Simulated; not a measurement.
**HfIr3: one crystal by all-electron and frozen-core methods**

Aim: solve HfIr3 at one geometry with full-potential LAPW, PAW with frozen cores and datasets made for this crystal, and see where they agree.

Method: DFT PBE, scalar-relativistic.

### 1 The structure to begin with

It takes space group Pm-3m (No. 221, cubic). Conventional cell: a = 3.926 Å, b = 3.926 Å, c = 3.926 Å, α = 90.00°, β = 90.00°, γ = 90.00°. Hf (site symmetry m-3m) has 12 Ir at 2.78 Å as nearest neighbours. Around Ir (site symmetry 4/mmm) lie 4 Hf at 2.78 Å and 8 Ir at 2.78 Å.

Coordinates:

```xyz
4
Lattice="3.9260 0.0000 0.0000 0.0000 3.9260 0.0000 0.0000 0.0000 3.9260" Properties=species:S:1:pos:R:3 pbc="T T T"
Hf    0.0000    0.0000    0.0000
Ir    0.0000    1.9630    1.9630
Ir    1.9630    0.0000    1.9630
Ir    1.9630    1.9630    0.0000
```

The cell comes from a crystallographic database entry that wasn't checked; take it as a given geometry, which may be far from equilibrium.

Atoms are numbered in the order of the input: Hf1, Ir2, Ir3, Ir4.

### 2 Full-potential LAPW

File input.yaml:

```yaml
crystal:
  lattice:
    - [3.926, 0.0, 0.0]
    - [0.0, 3.926, 0.0]
    - [0.0, 0.0, 3.926]
  atoms:
    - { symbol: Hf, position: [0.0, 0.0, 0.0] }
    - { symbol: Ir, position: [0.0, 0.5, 0.5] }
    - { symbol: Ir, position: [0.5, 0.0, 0.5] }
    - { symbol: Ir, position: [0.5, 0.5, 0.0] }
kpoints:
  mp_grid: { grid: [9, 9, 9] }
  band_path:
    path:
      - [0.0, 0.0, 0.0]
      - [0.0, 0.5, 0.0]
      - [0.5, 0.5, 0.0]
      - [0.0, 0.0, 0.0]
      - [0.5, 0.5, 0.5]
      - [0.0, 0.5, 0.0]
      - [0.5, 0.5, 0.5]
      - [0.5, 0.5, 0.0]
    npoints: 8
scf:
  occupations: { method: fermi_dirac, width: 0.08 }
hamiltonian:
  xc: pbe
  pseudopotentials: { kind: all_electron, lapw: { basis_error: 0.001 } }
output:
  forces: true
  stress: true
  eigenvalues: true
  populations: true
  dos: { projected: true, de: 0.2, e_range: [-14, 8] }
```

Log, cut to the lines that bear on the results:

```text
Hf: projections on atomic orbitals take those of the free atom 1s2 2s2 2p6 3s2 3p6 3d10 4s2 4p6 4d10 4f14 5s2 5p6 5d2 6s2, of charge +0.00 (hamiltonian.pseudopotentials.projection_atoms)
Ir: projections on atomic orbitals take those of the free atom 1s2 2s2 2p6 3s2 3p6 3d10 4s2 4p6 4d10 4f14 5s2 5p6 5d7 6s2, of charge +0.00 (hamiltonian.pseudopotentials.projection_atoms)
LAPW: plane waves up to 8.561 Å⁻¹, error target 1.0e-3 eV per atom; small_component_spin mean_spin; Hf in spheres of 1.411 Å, 42 of its electrons in bands, Dirac shells []; Ir in spheres of 1.365 Å, 41 of its electrons in bands, Dirac shells []
[...]
Pseudopotentials: kind: all_electron
Pseudopotential: Hf, LAPW, valence charge 42, Koelling and Harmon's equation, gaussian nucleus
Pseudopotential: Ir, LAPW, valence charge 41, Koelling and Harmon's equation, gaussian nucleus
Functional definition: PBE
[...]
Crystal: 4 atoms, lattice volume = 60.513 Å³
Basis set: ecut = 279.2306762622816 eV, 619 PW (Γ), exchange–correlation at level 2
Bands: 99, of which v1, the nominal top of the filled ones, is band 83 counted from 1 (82 counted from 0)
Symmetry: 48 space group operations
Space group: Pm-3m (ITA 221), of the structure as read, at distance tolerance 3.9e-5 Å
k-points: 35 of 729
[...]
SCF iter   1: F=—  HF=-1865331.621774 eV  |F-HF|=—  |Δ(HF+E_count)|=         —  Δρ=2.37e-2  dr2=2.40e-1  ethr=1.45e-4  ⟨swp⟩=3.0  Hψ=21302  notcnv=0
[...]
the basis was enlarged: its passes take 1.7 MiB over the memory plan, 1 of 1 planned eigensolver slots
[...]
SCF iter  13: F=-1865331.238419 eV  HF=-1865331.238419 eV  |F-HF|=2.10e-9  |Δ(HF+E_count)|=   4.42e-8  Δρ=3.86e-6  dr2=5.82e-9  ethr=2.35e-11  ⟨swp⟩=2.0  Hψ=10176  notcnv=0
[...]
NSCF: frozen V_eff on 57 k-points
SCF converged after 13 iterations
Free energy (F): -1865331.238419 eV
[...]
E sigma→0 (E₀):  -1865331.208754 eV
Entropy (-TS):   -0.059332 eV (-14.833 meV/atom)
Fermi energy:    29.295575 eV
[...]
--- Forces (eV/Å), atoms counted from 1 ---
  atom   1  Hf    -0.00000000     0.00000000     0.00000000
  atom   2  Ir     0.00000000    -0.00000000    -0.00000000
  atom   3  Ir     0.00000000    -0.00000000     0.00000000
  atom   4  Ir     0.00000000    -0.00000000    -0.00000000
[...]
--- Stress (GPa, compression-positive) ---
        9.564110       0.000000       0.000000
        0.000000       9.564110       0.000000
        0.000000       0.000000       9.564110
  P = ⅓ Tr σ = 9.5641 GPa (95.641 kbar)
--- Band table (eV; the first three rows and the last of 35) ---
[...]
--- Löwdin populations: 4 sites ---
  site symbol       q [e]
     0     Hf     72.1354
     1     Ir     76.7665
     2     Ir     76.7665
     3     Ir     76.7665
  spilling = 0.001865 (of n_electrons = 303.000000)
```

Wall time 1.9 min (1 thread, shared host).

Read from it: pressure 9.56 GPa; no gap.

Levels at the path's labelled points, in eV from the Fermi level:

```tsv
point	band 79	band 80	band 81	band 82	band 83	band 84	band 85
Γ	0.00	1.34	1.93	1.93	1.93	2.92	2.92
X	-1.71	-1.17	-1.07	-1.07	0.35	1.93	2.01
M	-1.73	-1.66	-1.60	-1.60	-0.70	-0.67	2.92
Γ	0.00	1.34	1.93	1.93	1.93	2.92	2.92
R	-1.68	-0.13	0.83	0.83	0.83	1.39	1.39
X	-1.71	-1.17	-1.07	-1.07	0.35	1.93	2.01
R	-1.68	-0.13	0.83	0.83	0.83	1.39	1.39
M	-1.73	-1.66	-1.60	-1.60	-0.70	-0.67	2.92
```

States per cell in windows of 1 eV (zero at the Fermi level; grid of 0.20 eV, so sharp peaks spill over the borders):

```tsv
from	to	total	Ir 5d	Hf 5d	Ir 6s
-10	-9	0.03	0.00	0.00	0.02
-9	-8	0.23	0.00	0.00	0.16
-8	-7	0.47	0.04	0.02	0.30
-7	-6	1.39	0.49	0.16	0.60
-6	-5	4.45	2.93	0.58	0.63
-5	-4	4.23	3.51	0.41	0.15
-4	-3	4.53	3.87	0.39	0.14
-3	-2	5.24	4.30	0.43	0.30
-2	-1	5.64	4.68	0.60	0.16
-1	0	4.55	3.53	0.52	0.13
0	1	1.81	1.44	0.15	0.06
1	2	1.39	1.27	0.06	0.02
2	3	1.90	0.66	0.84	0.20
3	4	5.28	1.92	2.61	0.46
4	5	1.53	0.31	0.92	0.13
```

### 3 PAW with frozen cores

input.yaml: that of step 2 with these lines changed.

```diff
@@ -27,3 +27,3 @@
   xc: pbe
-  pseudopotentials: { kind: all_electron, lapw: { basis_error: 0.001 } }
+  pseudopotentials: { kind: paw }
 output:
@@ -32,3 +32,5 @@
   eigenvalues: true
+  efg: { contact_densities: true }
   populations: true
+  bader: true
   dos: { projected: true, de: 0.2, e_range: [-14, 8] }
```

Log:

```text
Hf, Ir: output.efg is read without spin–orbit coupling, which moves field gradients at and beside such atoms by some per cent and up to a factor of two; PAW files take it under magnetization.noncollinear and magnetization.spin_orbit
Engine: dft
Pseudopotentials: kind: paw
Pseudopotential: Hf, paw, valence charge 26, recommended cutoff 420 eV (normal)
Pseudopotential: Ir, paw, valence charge 17, recommended cutoff 420 eV (normal)
Functional definition: PBE
  parameter kappa = 0.804
  parameter beta = 0.06672455060314922
  exchange = pbe_x(kappa = kappa, mu = beta*pi^2/3)
  correlation = pbe_c(beta = beta)
Crystal: 4 atoms, lattice volume = 60.513 Å³
Basis set: ecut = 420 eV, 1213 PW (Γ), exchange–correlation on 54×54×54 points (8 copies of the dense FFT grid, shifted against one another)
Bands: 47, of which v1, the nominal top of the filled ones, is band 39 counted from 1 (38 counted from 0)
Symmetry: 48 space group operations
Space group: Pm-3m (ITA 221), of the structure as read, at distance tolerance 3.9e-5 Å
k-points: 35 of 729
Non-local potential: Hf, projectors of the file, l = 0: 3, l = 1: 2, l = 2: 2, l = 3: 3
Non-local potential: Ir, projectors of the file, l = 0: 3, l = 1: 2, l = 2: 2, l = 3: 1
PAW form: soft (Blöchl's): semilocal exchange-correlation on the pseudo side does not see the compensation charge
PAW one-centre angular grid: Hf, 590 points (default); XC on 64 Gauss nodes
PAW one-centre angular grid: Ir, 590 points (default); XC on 64 Gauss nodes
Initial density: superposition of atomic densities (neutral atoms: chi_scale 0, normalization atom), corrected by the library's trained network
Initial wavefunctions: pseudopotential atomic-orbital guess
Functional: x = pbe(κ = 0.804, μ = 0.2195149727645171), c = pbe(β = 0.06672455060314922)
SCF iter   1: F=—  HF=-51530.343961 eV  |F-HF|=—  |Δ(HF+E_count)|=         —  Δρ=5.07e-3  dr2=5.14e-3  ethr=1.77e-3  ⟨swp⟩=5.6  Hψ=5117  notcnv=0  defer=11
preconditioner: auto → Kerker (q_TF=auto, 2.840 Å⁻¹)  [metal: Δε(μ)=0.012 eV  Ē_g=12.615 eV  σ=0.080 eV  W_gap=0.04  n_scr=26 (ndim 8)  ℏωp=34.1 eV  f_vac=0.000  D(μ)=2.78/eV (n_scr^D=26)]
SCF iter   2: F=—  HF=-51530.345894 eV  |F-HF|=—  |Δ(HF+E_count)|=   1.93e-3  Δρ=2.62e-3  dr2=1.40e-3  ethr=6.67e-6  ⟨swp⟩=2.0  Hψ=2402  notcnv=0  defer=19
SCF iter   3: F=—  HF=-51530.346227 eV  |F-HF|=—  |Δ(HF+E_count)|=   3.34e-4  Δρ=4.28e-4  dr2=1.35e-4  ethr=1.82e-6  ⟨swp⟩=2.0  Hψ=2341  notcnv=0  defer=19
SCF iter   4: F=—  HF=-51530.346188 eV  |F-HF|=—  |Δ(HF+E_count)|=   3.91e-5  Δρ=2.35e-4  dr2=3.60e-5  ethr=1.75e-7  ⟨swp⟩=2.1  Hψ=2652  notcnv=0  defer=20
SCF iter   5: F=—  HF=-51530.346254 eV  |F-HF|=—  |Δ(HF+E_count)|=   6.61e-5  Δρ=6.83e-5  dr2=5.35e-6  ethr=4.68e-8  ⟨swp⟩=2.0  Hψ=2136  notcnv=0  defer=20
SCF iter   6: F=—  HF=-51530.346253 eV  |F-HF|=—  |Δ(HF+E_count)|=   9.62e-7  Δρ=1.68e-5  dr2=2.54e-7  ethr=6.95e-9  ⟨swp⟩=2.0  Hψ=2020  notcnv=0  defer=20
SCF iter   7: F=-51530.346253 eV  HF=-51530.346253 eV  |F-HF|=7.01e-9  |Δ(HF+E_count)|=   2.79e-8  Δρ=3.05e-6  dr2=9.25e-9  ethr=1.30e-10  ⟨swp⟩=7.5  Hψ=5799  notcnv=0
SCF 1 converged in 7 iterations: F = -51530.346253 eV  dr2 = 9.25e-9
NSCF: frozen V_eff on 57 k-points
SCF converged after 7 iterations
Free energy (F): -51530.346253 eV
Harris-Foulkes:  -51530.346253 eV  (|F-HF|=7.01e-9)
Internal energy: -51530.286960 eV  (E = F + TS)
E sigma→0 (E₀):  -51530.316606 eV
Entropy (-TS):   -0.059294 eV (-14.823 meV/atom)
Fermi energy:    24.846566 eV
--- Per-component energies (eV) ---
  E_band       = -74.209293
  E_kinetic    = 2298.679532
  E_local      = -7865.689870  (includes V_loc(G=0)·N_el)
  E_nonlocal   = -1024.698975
  E_hartree    = 3482.566197
  E_xc         = -1107.517944
  E_vxc        = -1171.199294  (∫ρ·V_xc dr)
  E_paw        = -34599.521371  (= ΣΔE_a)
  E_vpaw       = 723.569266  (= ΣTr[D̂ρ^β])
  E_aug_tail   = 0.000182  (compensation charges beyond the density's cutoff)
  E_ewald      = -12714.104712
  E_smearing   = -0.059294  (= −TS)
  E_closure    = -0.000000  (closes the sum)
  Σ components = -51530.346253   (vs F -51530.346253, Δ=0.00e0)
--- Forces (eV/Å), atoms counted from 1 ---
  atom   1  Hf     0.00000000     0.00000000    -0.00000000
  atom   2  Ir     0.00000000    -0.00000000     0.00000000
  atom   3  Ir    -0.00000000    -0.00000000    -0.00000000
  atom   4  Ir    -0.00000000    -0.00000000    -0.00000000
  max |Σ_I F_I| component: 3.29e-29 eV/Å
--- Stress (GPa, compression-positive) ---
        9.576143       0.000000       0.000000
        0.000000       9.576143       0.000000
        0.000000       0.000000       9.576143
  P = ⅓ Tr σ = 9.5761 GPa (95.761 kbar)
--- PAW observables at the nuclei: V_zz in 10²¹ V/m², potentials from the cell's mean, atoms counted from 1 ---
  atom   1  Hf V_zz =    +0.000000   η = 0.0000   by run symmetry: forbidden
            electrostatic potential = -14193.472211 V   contact ρ = 7528657.135698 e/Å³
  atom   2  Ir V_zz =    -1.540425   η = 0.0000   by run symmetry: allowed
            electrostatic potential = -15796.477725 V   contact ρ = 11166169.806309 e/Å³
  atom   3  Ir V_zz =    -1.540425   η = 0.0000   by run symmetry: allowed
            electrostatic potential = -15796.477725 V   contact ρ = 11166169.806309 e/Å³
  atom   4  Ir V_zz =    -1.540425   η = 0.0000   by run symmetry: allowed
            electrostatic potential = -15796.477725 V   contact ρ = 11166169.806309 e/Å³
--- Band table (eV; the first three rows and the last of 35) ---
  k-point 0: bands = ["-67.0822", "-67.0337", "-67.0337", "-36.2825", "-24.1788", "-24.1788", "-24.1788", "-23.8952", "-23.8952", "-23.8952", "-23.7553", "-23.7553", "-23.7553", "-5.0259", "-5.0259", "-5.0259", "13.7946", "13.7946", "13.7946", "13.8000", "13.8000", "13.8000", "13.8046", "15.2954", "18.4358", "18.4685", "18.4685", "19.0739", "19.0739", "19.0739", "22.5645", "22.5645", "22.5645", "24.8458", "24.8458", "26.1858", "26.7749", "26.7749", "26.7749", "27.7707", "27.7707", "27.7707", "29.6740", "29.6740", "31.6298", "31.6298", "31.6298"]
  k-point 1: bands = ["-67.0809", "-67.0350", "-67.0337", "-36.2826", "-24.1716", "-24.1716", "-24.1665", "-23.8974", "-23.8974", "-23.8959", "-23.7685", "-23.7605", "-23.7605", "-5.0376", "-5.0282", "-5.0282", "13.7925", "13.7939", "13.7939", "13.7974", "13.7998", "13.7998", "13.8034", "15.4808", "18.5310", "18.5883", "18.6184", "19.1473", "19.1969", "19.1969", "22.4376", "22.6459", "22.6459", "24.6828", "24.8677", "25.8599", "25.8599", "26.0015", "26.7755", "26.8934", "28.2839", "28.2839", "29.5436", "29.7370", "31.5942", "31.6554", "31.6554"]
  k-point 2: bands = ["-67.0772", "-67.0386", "-67.0337", "-36.2828", "-24.1516", "-24.1516", "-24.1308", "-23.9045", "-23.9045", "-23.8976", "-23.8063", "-23.7737", "-23.7737", "-5.0669", "-5.0339", "-5.0339", "13.7875", "13.7912", "13.7921", "13.7921", "13.7994", "13.7994", "13.8005", "16.0173", "18.7328", "18.9537", "19.0457", "19.3594", "19.5609", "19.5609", "22.0934", "22.8554", "22.8554", "24.2270", "24.5810", "24.5810", "24.8910", "25.2835", "25.4887", "26.7771", "28.1707", "28.1707", "29.2062", "29.3538", "31.5151", "32.3062", "32.3062"]
  k-point 34: bands = ["-67.0507", "-67.0492", "-67.0492", "-36.2802", "-24.3208", "-24.1151", "-24.1146", "-24.1146", "-23.8001", "-23.8001", "-23.7540", "-23.7540", "-23.7531", "-5.0650", "-5.0608", "-5.0608", "13.7938", "13.7938", "13.7939", "13.7974", "13.7974", "13.7988", "13.7994", "18.2072", "18.3028", "18.3028", "18.7985", "21.6751", "21.6751", "21.8125", "22.3446", "22.5460", "22.5460", "23.1682", "23.1682", "24.3156", "24.9571", "24.9571", "25.4175", "26.2431", "26.7804", "26.7804", "28.7703", "28.7703", "29.2079", "30.6635", "30.6635"]
--- Löwdin populations: 4 sites ---
  site symbol       q [e]
     0     Hf     26.1306
     1     Ir     16.7594
     2     Ir     16.7594
     3     Ir     16.7594
  spilling = 0.007679 (of n_electrons = 77.000000)
--- Bader charges: 4 sites ---
  site symbol  charge [e]  shift [e]
     0     Hf      1.7740     0.0015
     1     Ir     -0.5913     0.0005
     2     Ir     -0.5913     0.0005
     3     Ir     -0.5913     0.0005
  estimated error of the sums over rays = 2.6e-4 e
```

Run time: 28 s. Hardware: 1 thread, shared host.

In short: pressure 9.58 GPa; no gap; Vzz Hf1 0 (by symmetry or below 0.004), Ir2 -1.54 (η = 0.00) (10²¹ V/m²).

```tsv
atom	Bader charge (e)	basin volume (Å³)
Hf1	+1.77	10.96
Ir2	-0.59	16.52
```

### 4 Datasets made for this crystal

input.yaml: that of step 3 with these lines changed.

```diff
@@ -27,3 +27,3 @@
   xc: pbe
-  pseudopotentials: { kind: paw }
+  pseudopotentials: { kind: all_electron, datasets: crystal }
 output:
@@ -33,4 +33 @@
   efg: { contact_densities: true }
-  populations: true
-  bader: true
-  dos: { projected: true, de: 0.2, e_range: [-14, 8] }
```

Log, cut to the lines that bear on the results:

```text
[...]
band count auto-derived: 48 (N_el = 77.0; filled up to band 39; 47 by the electrons, moments and atoms)
Hf, Ir: output.efg is read without spin–orbit coupling, which moves field gradients at and beside such atoms by some per cent and up to a factor of two; PAW files take it under magnetization.noncollinear and magnetization.spin_orbit
[...]
Pseudopotentials: kind: all_electron
Pseudopotential: Hf, paw, valence charge 26, recommended cutoff 400 eV (normal), Koelling and Harmon's equation, gaussian nucleus
Pseudopotential: Ir, paw, valence charge 17, recommended cutoff 400 eV (normal), Koelling and Harmon's equation, gaussian nucleus
Functional definition: PBE
[...]
Crystal: 4 atoms, lattice volume = 60.513 Å³
Basis set: ecut = 400 eV, 1045 PW (Γ), exchange–correlation on 54×54×54 points (8 copies of the dense FFT grid, shifted against one another)
[...]
--- Stress (GPa, compression-positive) ---
        9.562790       0.000000       0.000000
        0.000000       9.562790       0.000000
        0.000000       0.000000       9.562790
  P = ⅓ Tr σ = 9.5628 GPa (95.628 kbar)
--- PAW observables at the nuclei: V_zz in 10²¹ V/m², potentials from the cell's mean, atoms counted from 1 ---
  atom   1  Hf V_zz =    -0.000000   η = 0.0000   by run symmetry: forbidden
            electrostatic potential = -14193.436282 V   contact ρ = 7525252.457373 e/Å³
  atom   2  Ir V_zz =    -1.448821   η = 0.0000   by run symmetry: allowed
            electrostatic potential = -15796.421342 V   contact ρ = 11159986.313102 e/Å³
  atom   3  Ir V_zz =    -1.448821   η = 0.0000   by run symmetry: allowed
            electrostatic potential = -15796.421339 V   contact ρ = 11159986.313043 e/Å³
  atom   4  Ir V_zz =    -1.448821   η = 0.0000   by run symmetry: allowed
            electrostatic potential = -15796.421342 V   contact ρ = 11159986.313106 e/Å³
--- Band table (eV; the first three rows and the last of 35) ---
[...]
```

Run time: 58 s. Hardware: 1 thread, shared host.

Result: pressure 9.56 GPa; no gap; Vzz Hf1 0 (by symmetry or below 0.004), Ir2 -1.45 (η = 0.00) (10²¹ V/m²).

```tsv
atom	contact density (e/Å³)
Hf1	7525252
Ir2	1.115999e+07
```

### 5 Comparison

```
          method  pressure (GPa)  Vzz Ir2 (10²¹ V/m²)  SCF cycles, all passes
            LAPW            9.56                    –                      13
             PAW            9.58                -1.54                       7
crystal datasets            9.56                -1.45                      11
```

### 6 Summary of results

| quantity | value |
| --- | --- |
| pressure | LAPW 9.56, PAW 9.58, crystal datasets 9.56 GPa |
| gap (LAPW) | none |
| Bader charges (PAW) | Hf1 +1.77, Ir2 -0.59 e |

What this shows: At this geometry the cell is under compression of 9.6 GPa, so it would expand if let go. The count of 165 electrons in bands leaves a band partly filled, so there is no gap. Ir 5d carries the largest share, 80 %, of the projected states within 0.3 eV of the Fermi level. The projection holds only the free atom's occupied shells (Hf 6s, Hf 5d, Ir 6s, Ir 5d in this range). The field gradient at Ir2, the largest by crystal datasets, is -1.54 by PAW and -1.45 by crystal datasets (10²¹ V/m²); frozen cores can miss part of the core's response. Spin–orbit coupling is left out, which moves gradients at and beside heavy atoms by some per cent and at worst by a factor of two. PAW lies +0.01 GPa from LAPW in pressure. The price, with the outputs that each input asks for: 1.9 min for LAPW against 28 s for PAW, about 4 to one. Spin-orbit coupling is left out, though the cell holds Ir; in elements this heavy it can shift bands and gaps by tenths of an eV.
